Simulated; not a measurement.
**CdO: a single-point run**

The task is a single-point run on CdO. The structure is shown as the input types it.

Program: an electronic-structure code. Level of theory: density functional or hybrid calculation with the settings of its input, plane waves (as first typed). These are calculated values, not measurements.

4 further runs of the same task are left out: 1 for a known fault of the program, 3 that didn't finish.

## (1) The structure to begin with

It takes space group Fm-3m (No. 225, cubic). Conventional cell: a = 4.706 Å, b = 4.706 Å, c = 4.706 Å, α = 90.00°, β = 90.00°, γ = 90.00°. Cd (site symmetry m-3m) is surrounded by 6 O at 2.35 Å. O (site symmetry m-3m) has 6 Cd at 2.35 Å as nearest neighbours.

Coordinates:

```cif
data_structure
_symmetry_space_group_name_H-M 'P 1'
_symmetry_Int_Tables_number 1
_cell_length_a 3.3277
_cell_length_b 3.3277
_cell_length_c 3.3277
_cell_angle_alpha 60.000
_cell_angle_beta 60.000
_cell_angle_gamma 60.000
_cell_volume 26.06
loop_
_atom_site_label
_atom_site_type_symbol
_atom_site_fract_x
_atom_site_fract_y
_atom_site_fract_z
_atom_site_occupancy
Cd1 Cd 0.00000 0.00000 0.00000 1
O1 O 0.50000 0.50000 0.50000 1
```

## (2) The calculation

Input file input.yaml:

```yaml
crystal:
  lattice:
    - [0.0, 2.3530040401, 2.3530040401]
    - [2.3530040401, 0.0, 2.3530040401]
    - [2.3530040401, 2.3530040401, 0.0]
  atoms:
    - { symbol: Cd, position: [0.0, 0.0, 0.0] }
    - { symbol: O, position: [0.5, 0.5, 0.5] }
kpoints:
  mp_grid: { grid: [6, 6, 6] }
hamiltonian:
  xc: r2scan
scf:
  occupations: { method: fermi_dirac, width: 0.02 }
  n_extra_bands: 4
  mixing: { beta: 0.005 }
  max_iter: 58
output:
  forces: true
  stress: true
  eigenvalues: true
```

The run is started by

```
> dft run input.yaml --threads 4 --pin off --max-ram 3686MiB --backend cpu --events-out ev --progress --plain --runs-dir out
```

The program printed, cut to the lines that bear on the results:

```text
Warning: RAYON_NUM_THREADS=4 ignored (pool sized by the plan → 4); use --threads N
scf.n_extra_bands = 4 over 13 filled bands (N_el = 26.0): the run solves 17 bands
[...]
Pseudopotentials: kind: paw
Pseudopotential: Cd, paw, valence charge 20, recommended cutoff 500 eV (meta_gga), Cd.paw
Pseudopotential: O, paw, valence charge 6, recommended cutoff 500 eV (meta_gga), O.paw
Functional definition: r2SCAN
[...]
Crystal: 2 atoms, lattice volume = 26.055 Å³
Basis set: ecut = 500 eV, 645 PW (Γ), exchange–correlation on 100×100×100 points (64 copies of the dense FFT grid, shifted against one another)
Bands: 17, of which v1, the nominal top of the filled ones, is band 13 counted from 1 (12 counted from 0)
Symmetry: 48 space group operations
Space group: Fm-3m (ITA 225), of the structure as read, at distance tolerance 3.0e-5 Å
k-points: 16 of 216
[...]
SCF iter   1: F=—  HF=-8836.656942 eV  |F-HF|=—  |Δ(HF+E_count)|=         —  Δρ=1.21e-2  dr2=3.46e-2  dr2_τ=5.59e-2  ethr=1.77e-3  ⟨swp⟩=4.9  Hψ=1234  notcnv=0
[...]
SCF iter  12: F=-8836.674620 eV  HF=-8836.674620 eV  |F-HF|=3.73e-9  |Δ(HF+E_count)|=   8.79e-8  Δρ=4.27e-6  dr2=4.66e-9  dr2_τ=3.53e-10  ethr=3.85e-10  ⟨swp⟩=5.0  Hψ=1086  notcnv=0
[...]
SCF converged after 12 iterations
Free energy (F): -8836.674620 eV
[...]
E sigma→0 (E₀):  -8836.674466 eV
Entropy (-TS):   -0.000309 eV (-0.154 meV/atom)
Fermi energy:    12.346939 eV
[...]
--- Forces (eV/Å), atoms counted from 1 ---
  atom   1  Cd    -0.00000000     0.00000000    -0.00000000
  atom   2  O      0.00000000    -0.00000000     0.00000000
[...]
--- Stress (GPa, compression-positive) ---
       -0.007262       0.000000      -0.000000
       -0.000000      -0.007262       0.000000
       -0.000000       0.000000      -0.007262
  P = ⅓ Tr σ = -0.0073 GPa (-0.073 kbar)
--- Band table (eV; the first three rows and the last of 16) ---
  k-point 0: bands = ["-90.8577", "-51.0430", "-51.0430", "-51.0430", "-5.9772", "5.3752", "5.3752", "5.3752", "5.6934", "5.6934", "10.9176", "10.9176", "10.9176", "12.3704", "27.4724", "30.0649", "30.0649"]
[...]
```

Run time: 1.2 s. Hardware: 4 threads of Arm Neoverse V1, shared host; peak memory 0.35 GiB.

## (3) A second look at the input

The run converged and reported no error. Convergence says nothing about whether the input makes sense.

Look at the input: scf.mixing.beta is 0.005. The risk: mixing too weak. Here it converged all the same; such a setting changes the road, not the converged state.

To check: delete scf.mixing.beta (the default then holds).

## (4) A check with that setting changed

Other changes include scf.max_iter.

Edit input.yaml of step 2 so:

```diff
@@ -15,4 +15,2 @@
   n_extra_bands: 4
-  mixing: { beta: 0.005 }
-  max_iter: 58
 output:
```

The run is started by

```
> dft run input.yaml --threads 4 --pin off --max-ram 3686MiB --backend cpu --events-out ev --progress --plain --runs-dir out
```

The main lines of its log:

```text
[...]
Basis set: ecut = 500 eV, 645 PW (Γ), exchange–correlation on 100×100×100 points (64 copies of the dense FFT grid, shifted against one another)
[...]
k-points: 16 of 216
[...]
SCF iter   1: F=—  HF=-8836.656942 eV  |F-HF|=—  |Δ(HF+E_count)|=         —  Δρ=1.21e-2  dr2=3.46e-2  dr2_τ=5.59e-2  ethr=1.77e-3  ⟨swp⟩=4.9  Hψ=1234  notcnv=0
preconditioner: auto → none  [insulator: Δε(μ)=0.179 eV  Ē_g=16.469 eV  σ=0.020 eV  W_gap=0.96  n_scr=14 (ndim 8)  ℏωp=30.9 eV  f_vac=0.001  D(μ)=0.03/eV (n_scr^D=0)  ε∞_Penn≈4.5]
SCF iter   2: F=—  HF=-8836.675532 eV  |F-HF|=—  |Δ(HF+E_count)|=   1.86e-2  Δρ=8.02e-3  dr2=7.33e-3  dr2_τ=2.54e-3  ethr=1.33e-4  ⟨swp⟩=2.2  Hψ=613  notcnv=0
[...]
SCF iter   7: F=—  HF=-8836.674620 eV  |F-HF|=—  |Δ(HF+E_count)|=   1.01e-7  Δρ=2.31e-5  dr2=1.40e-7  dr2_τ=6.34e-9  ethr=3.81e-9  ⟨swp⟩=2.1  Hψ=482  notcnv=0
SCF iter   8: F=-8836.674620 eV  HF=-8836.674620 eV  |F-HF|=1.64e-9  |Δ(HF+E_count)|=   2.19e-8  Δρ=2.96e-6  dr2=2.33e-9  dr2_τ=6.90e-11  ethr=3.85e-10  ⟨swp⟩=4.1  Hψ=810  notcnv=0
[...]
SCF converged after 8 iterations
Free energy (F): -8836.674620 eV
[...]
E sigma→0 (E₀):  -8836.674466 eV
[...]
Fermi energy:    12.346862 eV
[...]
  P = ⅓ Tr σ = -0.0075 GPa (-0.075 kbar)
[...]
```

It took 0.65 s on 4 threads of Arm Neoverse V1, shared host; peak memory 0.35 GiB.

```tsv
run	ending	energy change	pressure (GPa)	gap (eV)	force (eV/Å)	cycles	time
first try	converged	0.0 meV/atom	0.0	0.09	0.00	12	1.2 s
second try	converged	0	0.0	0.09	0.00	8	0.65 s
```

## (5) Results

```
                           quantity                     value
                          first try  converged, 12 SCF cycles
                 setting under test         mixing.beta 0.005
                         second try   converged, 8 SCF cycles
energy (zero set by the potentials)             -8836.6746 eV
                           pressure                 -0.01 GPa
                    gap on the mesh                   0.09 eV
                      largest force                0.000 eV/Å
```

In words: Both runs end at the same energy: the doubtful setting did not spoil the result here, but it cost 12 cycles against 8.
